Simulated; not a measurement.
## Zr across functionals

```xyz
1
Lattice="0.0000 2.2550 2.2550 2.2550 0.0000 2.2550 2.2550 2.2550 0.0000" Properties=species:S:1:pos:R:3 pbc="T T T"
Zr    0.0000    0.0000    0.0000
```

The cell is COD entry 1534901, as deposited and not checked against the literature; nothing was relaxed.

One fixed cell is solved with several functionals by LAPW (all electrons), scalar-relativistically. A positive pressure means that the functional wants a larger cell.

Sampling and basis: a Γ-centred 13×13×13 k mesh, Fermi–Dirac smearing of 0.05 eV, basis error target 0.5 meV/atom, no spin polarisation.

(1) Order the settings by the pressure that they give at this fixed cell, lowest first.
A. PBEsol
B. LDA
C. r²SCAN
D. PBE

## Answers

(1) B (-5.60 GPa), A (-2.69 GPa), D (1.19 GPa), C (1.78 GPa).

Timing: 4 timed runs behind this took 5.6 to 7.5 s of wall time each, on one thread (processor not recorded). The program was a development build.
